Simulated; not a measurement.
# EuFe2P2 (I4/mmm): a series of runs, part 2 of 2

### 3 Single point, PBEsol, collinear spin, ferromagnetic start

input.yaml reads:

```yaml
crystal:
  lattice:
    - [-1.8879861626, 1.8879861626, 5.4011464988]
    - [1.8879861626, -1.8879861626, 5.4011464988]
    - [1.8879861626, 1.8879861626, -5.4011464988]
  atoms:
    - { symbol: Eu, position: [0.0, 0.0, 0.0], spin: 8.5 }
    - { symbol: Fe, position: [0.25, 0.75, 0.5], spin: 4.5 }
    - { symbol: Fe, position: [0.75, 0.25, 0.5], spin: 4.5 }
    - { symbol: P, position: [0.34930883, 0.34930883, 0.0] }
    - { symbol: P, position: [0.65069117, 0.65069117, 0.0] }
hamiltonian:
  xc: pbesol
  pseudopotentials: { kind: paw }
magnetization:
  spin_polarized: true
kpoints:
  mp_grid: { grid: [10, 10, 10] }
scf:
  occupations: { method: fermi_dirac, width: 0.05 }
output:
  forces: true
  stress: true
  eigenvalues: true
```

Potentials or basis: built-in PAW.

Launch:

```bash
$ dft run input.yaml --threads 2 --pin off --max-ram 5632MiB --backend cpu --events-out ev --progress --plain --runs-dir out
```

Output:

```text
Warning: where an SCF of this run starts from atoms to list the orders of its open shells, Eu (site 0, from 0) starts with 6.32 μB on its 4f shell and 0.68 μB on its 5d shell, in the place of the 8.50 μB that the deck gives it: its open shells can hold no more by Hund's first rule. To start from spheres of the given moment, type scf.initial_density.shell_occupations: []
Warning: where an SCF of this run starts from atoms to list the orders of its open shells, Fe (sites 1, 2, from 0) starts with 4.00 μB on its 3d shell, in the place of the 4.50 μB that the deck gives it: its open shells can hold no more by Hund's first rule. To start from spheres of the given moment, type scf.initial_density.shell_occupations: []
Warning: RAYON_NUM_THREADS=2 ignored (pool sized by the plan → 2); use --threads N
basis.fft_grid_basis auto: the FFT boxes are laid along the combinations [[1, 0, 1], [0, 1, 1], [0, 0, 1]] of the cell's own vectors, 3.776, 3.776 and 6.025 Å long. The dense box has 27×27×45 points. Along the cell's own vectors, as sized, it would have 45×45×45, 2.78 times as many. Of the 16 symmetry operations that the crystal satisfies within crystal.symmetry.tolerance (time reversal apart; of a slab, those that keep its plane) the dense box along the cell's own vectors carries 16, and the one as laid loses 12 of those. basis.fft_grid_basis: typed keeps the cell's own vectors: state it where this run's energies or levels are differenced outside the engine with another run's, or held beside a run that keeps those vectors.
Engine: dft, aarch64-unknown-linux-gnu
Pseudopotentials: kind: paw
Pseudopotential: Eu, paw, valence charge 17, recommended cutoff 420 eV (normal), Eu.paw
Pseudopotential: Fe, paw, valence charge 16, recommended cutoff 420 eV (normal), Fe.paw
Pseudopotential: P, paw, valence charge 5, recommended cutoff 420 eV (normal), P.paw
Functional definition: PBEsol
  exchange = pbesol_x
  correlation = pbesol_c
Crystal: 5 atoms, lattice volume = 77.009 Å³
Basis set: ecut = 420 eV, 1487 PW (Γ), FFT grids on a1+a3, a2+a3, a3, exchange–correlation on 54×54×90 points (8 copies of the dense FFT grid, shifted against one another)
Bands: 46, of which v1, the nominal top of the filled ones, is band 30 counted from 1 (29 counted from 0)
Symmetry: 16 space group operations
Space group: I4/mmm (ITA 139), of the structure as read, at distance tolerance 4.3e-5 Å
Magnetic group: BNS 139.531 (UNI 1191), of the structure as read, at distance tolerance 4.3e-5 Å
k-points: 102 of 1000
Non-local potential: Eu, projectors of the file, l = 0: 3, l = 1: 2, l = 2: 2, l = 3: 3
Non-local potential: Fe, projectors of the file, l = 0: 3, l = 1: 2, l = 2: 3, l = 3: 1
Non-local potential: P, projectors of the file, l = 0: 2, l = 1: 2, l = 2: 2
PAW form: soft (Blöchl's): semilocal exchange-correlation on the pseudo side does not see the compensation charge
PAW frozen core: Eu, regenerated for the run's functional, and the local potential with it (the file was generated under x = pbe(κ = 0.804, μ = 0.2195149727645171), c = pbe(β = 0.06672455060314922))
PAW frozen core: Fe, regenerated for the run's functional, and the local potential with it (the file was generated under x = pbe(κ = 0.804, μ = 0.2195149727645171), c = pbe(β = 0.06672455060314922))
PAW frozen core: P, regenerated for the run's functional, and the local potential with it (the file was generated under x = pbe(κ = 0.804, μ = 0.2195149727645171), c = pbe(β = 0.06672455060314922))
PAW one-centre angular grid: Eu, 590 points (default); XC on 64 Gauss nodes
PAW one-centre angular grid: Fe, 590 points (default); XC on 64 Gauss nodes
PAW one-centre angular grid: P, 110 points (default); XC on 64 Gauss nodes
Initial density: superposition of atomic densities (chi_scale 0.1, normalization cell)
[... 16 lines left out ...]
SCF iter  11: F=—  HF=-19047.331505 eV  |F-HF|=—  |Δ(HF+E_count)|=   2.74e-3  Δρ=7.20e-5 (↑7.20e-5 ↓6.75e-5)  dr2=1.64e-5  dr2_m=2.84e-7  M=6.777 μB ∫|m|=7.066 μB  β_m=0.99  ethr=1.41e-7  ⟨swp⟩=1.6  Hψ=10103  notcnv=0  defer=644
SCF iter  12: F=—  HF=-19047.331505 eV  |F-HF|=—  |Δ(HF+E_count)|=   6.83e-7  Δρ=2.02e-5 (↑2.02e-5 ↓1.04e-5)  dr2=6.84e-7  dr2_m=6.38e-8  M=6.777 μB ∫|m|=7.067 μB  β_m=0.99  ethr=2.78e-8  ⟨swp⟩=2.0  Hψ=11287  notcnv=0  defer=644
SCF iter  13: F=—  HF=-19047.331506 eV  |F-HF|=—  |Δ(HF+E_count)|=   2.18e-7  Δρ=4.79e-6 (↑4.79e-6 ↓2.80e-6)  dr2=3.24e-8  dr2_m=2.30e-9  M=6.778 μB ∫|m|=7.067 μB  β_m=1.00  ethr=1.16e-9  ⟨swp⟩=2.0  Hψ=13782  notcnv=0  defer=644
SCF iter  14: F=—  HF=-19047.331506 eV  |F-HF|=—  |Δ(HF+E_count)|=   2.59e-9  Δρ=3.73e-6 (↑3.73e-6 ↓3.31e-6)  dr2=3.31e-8  dr2_m=5.10e-10  M=6.778 μB ∫|m|=7.067 μB  β_m=0.94  ethr=5.50e-11  ⟨swp⟩=2.0  Hψ=15047  notcnv=0  defer=644
SCF iter  15: F=-19047.331506 eV  HF=-19047.331506 eV  |F-HF|=3.68e-8  |Δ(HF+E_count)|=   1.18e-9  Δρ=4.65e-6 (↑4.65e-6 ↓2.39e-6)  dr2=3.73e-8  dr2_m=2.41e-9  M=6.777 μB ∫|m|=7.067 μB  ethr=5.50e-11  ⟨swp⟩=10.8  Hψ=38428  notcnv=0
SCF 1 converged in 15 iterations: F = -19047.331506 eV  dr2 = 3.73e-8
SCF converged after 15 iterations
Magnetization: 6.7775 μB (32.8887 up, 26.1113 down)
Absolute magnetization: 7.0669 μB (∫|ρ↑−ρ↓|, with the PAW one-centre terms)
Spin contamination: 0.1808 ħ² per cell (⟨S²⟩ above its minimum at these occupations)
Per-site moments (μB) at R_I (Å): [(6.666159286899603, 1.2899284229582406), (-0.04242013457568382, 0.8957342636502313), (-0.042420134575683714, 0.8957342636502313), (-0.01989561750567347, 0.8957342636502316), (-0.01989561750567325, 0.8957342636502313)]
Free energy (F): -19047.331506 eV
Harris-Foulkes:  -19047.331506 eV  (|F-HF|=3.68e-8)
Internal energy: -19047.303327 eV  (E = F + TS)
E sigma→0 (E₀):  -19047.317416 eV
Entropy (-TS):   -0.028178 eV (-5.636 meV/atom)
Fermi energy:    14.660515 eV
--- Per-component energies (eV) ---
  E_band       = -421.879193
  E_kinetic    = 1223.057351
  E_local      = -7796.030241  (includes V_loc(G=0)·N_el)
  E_nonlocal   = 962.067293
  E_hartree    = 3325.874202
  E_xc         = -543.224678
  E_vxc        = -641.122865  (∫ρ·V_xc dr)
  E_paw        = -10056.529609  (= ΣΔE_a)
  E_vpaw       = -821.590463  (= ΣTr[D̂ρ^β])
  E_aug_tail   = 0.001791  (compensation charges beyond the density's cutoff)
  E_ewald      = -6163.556862
  E_core_change = 1.037427  (= ΣΔE_core)
  E_smearing   = -0.028178  (= −TS)
  E_closure    = -0.000000  (closes the sum)
  Σ components = -19047.331506   (vs F -19047.331506, Δ=0.00e0)
--- Forces (eV/Å), atoms counted from 1 ---
  atom   1  Eu     0.00000000     0.00000000    -0.00000000
  atom   2  Fe    -0.00000000     0.00000000     0.00000000
  atom   3  Fe     0.00000000     0.00000000     0.00000000
  atom   4  P      0.00000000     0.00000000     0.36268319
  atom   5  P      0.00000000    -0.00000000    -0.36268319
  max |Σ_I F_I| component: 5.90e-17 eV/Å
--- Stress (GPa, compression-positive) ---
       -3.256562       0.000000      -0.000000
        0.000000      -3.256562      -0.000000
       -0.000000       0.000000      -4.164411
  P = ⅓ Tr σ = -3.5592 GPa (-35.592 kbar)
--- Band table (eV; the first three rows and the last of 204) ---
  k-point 0 ↑: bands = ["-71.7898", "-71.7634", "-38.1767", "-38.1767", "-38.0495", "-38.0495", "-37.8657", "-37.8359", "-26.5157", "-5.2792", "-5.1493", "-5.1493", "1.7163", "4.2700", "8.4802", "10.4097", "10.5930", "10.5930", "11.2295", "11.2295", "11.5336", "13.4191", "13.7509", "14.0966", "14.1754", "14.1754", "14.2428", "14.2449", "14.3466", "14.3466", "14.3915", "14.3915", "14.5108", "14.5475", "15.2569", "17.6489", "17.6489", "18.1412", "19.0426", "19.1567", "19.3337", "19.7336", "19.9230", "19.9230", "20.0289", "23.8302"]
  k-point 1 ↑: bands = ["-71.7885", "-71.7647", "-38.1784", "-38.1634", "-38.0635", "-38.0483", "-37.8642", "-37.8372", "-26.5122", "-5.2671", "-5.1925", "-5.1803", "1.9078", "4.2438", "8.6905", "10.2734", "10.4963", "10.6374", "10.8121", "11.2987", "11.6608", "13.4334", "13.7276", "13.9897", "14.1259", "14.1834", "14.2135", "14.2268", "14.2513", "14.3355", "14.3527", "14.3701", "14.4924", "14.5854", "15.3499", "16.6005", "17.8686", "18.4402", "18.6178", "19.3505", "19.4340", "19.8500", "19.9534", "20.3854", "21.2299", "23.0847"]
  k-point 2 ↑: bands = ["-71.7852", "-71.7680", "-38.1829", "-38.1285", "-38.0999", "-38.0450", "-37.8603", "-37.8408", "-26.5032", "-5.2915", "-5.2603", "-5.2368", "2.4147", "4.2012", "9.0024", "9.8685", "9.9274", "10.7620", "10.7655", "11.3598", "11.8710", "13.3470", "13.5611", "13.7527", "13.7574", "14.0163", "14.1938", "14.2326", "14.2598", "14.3176", "14.3209", "14.3848", "14.4719", "14.7062", "15.4808", "15.7158", "17.9385", "18.4223", "18.5702", "18.6844", "19.6645", "19.6983", "19.7927", "21.9369", "22.2599", "23.2245"]
  k-point 101 ↓: bands = ["-71.8388", "-71.8125", "-38.2030", "-38.2030", "-38.0759", "-38.0759", "-37.9572", "-37.9276", "-23.5355", "-3.2091", "-2.8955", "-2.8955", "2.4602", "3.4758", "8.9495", "10.4703", "10.4703", "10.6093", "11.3486", "11.3486", "11.5263", "13.0313", "14.2726", "14.3611", "14.6883", "14.6883", "15.2296", "15.5573", "16.3329", "17.7375", "17.7375", "18.0926", "18.5520", "18.5520", "18.7800", "18.8159", "19.0382", "19.0382", "19.0419", "19.8463", "20.5240", "20.5240", "20.8463", "21.0927", "21.7496", "21.7496"]
```

Run time: 41 s. Hardware: 2 threads of Arm Neoverse V2, shared host; peak memory 0.78 GiB.

Results:

| Property | Result |
| --- | --- |
| Free energy | -19047.3315 eV |
| Pressure | -3.6 GPa |
| Largest force | 0.363 eV/Å |
| Band gap on the k mesh | none (metal or under the smearing width) |
| Net moment | 6.78 μB per cell |
| Absolute moment | 7.07 μB per cell |
| Site moments | Eu +6.67; Fe -0.04; P -0.02 μB |

Forces on the atoms (eV/Å):
```
Eu   0.000  0.000  0.000
Fe   0.000  0.000  0.000
Fe   0.000  0.000  0.000
P    0.000  0.000  0.363
P    0.000  0.000 -0.363
```

Levels at points of the mesh, in eV from the Fermi level:
Spin up:
```csv
k point,band 29,band 30,band 31,band 32,band 33,band 34,band 35,band 36,band 37,band 38
"(0.00, 0.00, 0.00)",-0.31,-0.31,-0.27,-0.27,-0.15,-0.11,0.60,2.99,2.99,3.48
"(0.00, 0.00, -0.50)",-0.46,-0.45,-0.35,-0.34,-0.30,-0.26,0.12,0.89,0.91,4.08
"(0.00, -0.50, 0.00)",-0.43,-0.35,-0.35,-0.31,-0.17,0.82,0.95,1.83,2.51,3.28
"(-0.50, -0.50, -0.50)",-0.40,-0.39,-0.36,0.26,0.26,0.60,1.13,1.20,2.87,2.87
```
Spin down:
| k point | band 23 | band 24 | band 25 | band 26 | band 27 | band 28 | band 29 | band 30 |
| --- | --- | --- | --- | --- | --- | --- | --- | --- |
| (0.00, 0.00, 0.00) | -0.88 | -0.44 | -0.23 | -0.23 | 0.51 | 0.57 | 2.64 | 2.64 |
| (0.00, 0.00, -0.50) | -1.90 | -1.11 | -0.63 | -0.63 | -0.61 | -0.61 | 0.86 | 0.88 |
| (0.00, -0.50, 0.00) | -1.64 | -1.53 | -1.01 | -0.85 | 1.07 | 1.20 | 1.47 | 2.22 |
| (-0.50, -0.50, -0.50) | -0.39 | -0.30 | 0.03 | 0.03 | 0.57 | 0.90 | 1.67 | 3.08 |

Caveat: spin-orbit coupling is left out, which moves the levels of the heavy elements; without U or exact exchange the f levels are misplaced, which can close gaps and shift moments and volumes; only a ferromagnetic start was run, and an antiferromagnetic order may lie lower in energy; the PAW data sets come from PBE, with cores solved anew for the run's functional, which leaves a small shift of forces and pressure. The state reached can hang on the start; a lower one may exist.

### 4 Single point, PBEsol, non-collinear spin, random start

input.yaml reads:

```yaml
crystal:
  lattice:
    - [-1.8879861626, 1.8879861626, 5.4011464988]
    - [1.8879861626, -1.8879861626, 5.4011464988]
    - [1.8879861626, 1.8879861626, -5.4011464988]
  atoms:
    - { symbol: Eu, position: [0.0, 0.0, 0.0], spin: 8.04, spin_axis: [-1.886, -3.196, 7.132] }
    - { symbol: Fe, position: [0.25, 0.75, 0.5], spin: 2.12, spin_axis: [-1.68, -0.57, 1.161] }
    - { symbol: Fe, position: [0.75, 0.25, 0.5], spin: 0.79, spin_axis: [-0.077, 0.037, 0.785] }
    - { symbol: P, position: [0.34930883, 0.34930883, 0.0] }
    - { symbol: P, position: [0.65069117, 0.65069117, 0.0] }
hamiltonian:
  xc: pbesol
  pseudopotentials: { kind: paw }
magnetization:
  noncollinear: true
  spin_orbit: false
kpoints:
  mp_grid: { grid: [7, 7, 7] }
scf:
  occupations: { method: fermi_dirac, width: 0.05 }
output:
  forces: true
  stress: true
  eigenvalues: true
```

Launch:

```bash
$ dft run input.yaml --threads 2 --pin off --max-ram 5632MiB --backend cpu --events-out ev --progress --plain --runs-dir out
```

Run time: 2.8 min. Hardware: 2 threads of Arm Neoverse V2, shared host; peak memory 0.84 GiB.

Results (log left out):

```yaml
Free_energy: -19047.3313 eV
Pressure: -3.5 GPa
Largest_force: 0.366 eV/Å
Band_gap_on_the_k_mesh: none (metal or under the smearing width)
Net_moment: 6.74 μB per cell
Absolute_moment: 7.08 μB per cell
```

Forces in eV/Å, atoms in the order of the input:
```
Eu   0.000  0.000  0.000
Fe   0.000  0.000  0.000
Fe   0.000  0.000  0.000
P    0.000  0.000  0.366
P    0.000  0.000 -0.366
```

Stress tensor (GPa, compression positive):
```
-3.28  0.00  0.00
 0.00 -3.28  0.00
 0.00  0.00 -4.04
```

Levels at points of the mesh, in eV from the Fermi level:
```
           k point  band 55  band 56  band 57  band 58  band 59  band 60  band 61  band 62  band 63  band 64
(0.00, 0.00, 0.00)    -0.26    -0.26    -0.23    -0.23    -0.14    -0.10     0.52     0.57     0.61     2.65
```

Moments on the atoms (μB; x, y, z):
```
Eu  -1.47 -2.51  5.60
Fe   0.01  0.02 -0.04
Fe   0.01  0.02 -0.04
P    0.00  0.01 -0.02
P    0.00  0.01 -0.02
```

Caveat: spin-orbit coupling is left out, which moves the levels of the heavy elements; without U or exact exchange the f levels are misplaced, which can close gaps and shift moments and volumes; the PAW data sets come from PBE, with cores solved anew for the run's functional, which leaves a small shift of forces and pressure. The state reached can hang on the start; a lower one may exist.

### 5 Summary

| spin | k mesh | gap on the mesh (eV) | pressure (GPa) | moment (μB) | largest force (eV/Å) |
| --- | --- | --- | --- | --- | --- |
| collinear, random start | 10 × 10 × 10 | none | -3.6 | 6.78 | 0.36 |
| collinear, ferromagnetic start | 10 × 10 × 10 | none | -3.6 | 6.78 | 0.36 |
| non-collinear, random start | 7 × 7 × 7 | none | -3.5 | 6.74 | 0.37 |

Alike in all rows: task single point; level PBEsol; potentials or basis built-in PAW; cell as given; cutoff (eV) 420; smearing fermi-dirac 0.05 eV.

Every run on the cell as given and a fine mesh finds a metal.

Caveats: spin-orbit coupling is left out, which moves the levels of the heavy elements; without U or exact exchange the f levels are misplaced, which can close gaps and shift moments and volumes; the PAW data sets come from PBE, with cores solved anew for the run's functional, which leaves a small shift of forces and pressure.

Absolute energies hang on the potentials; compare differences alone.
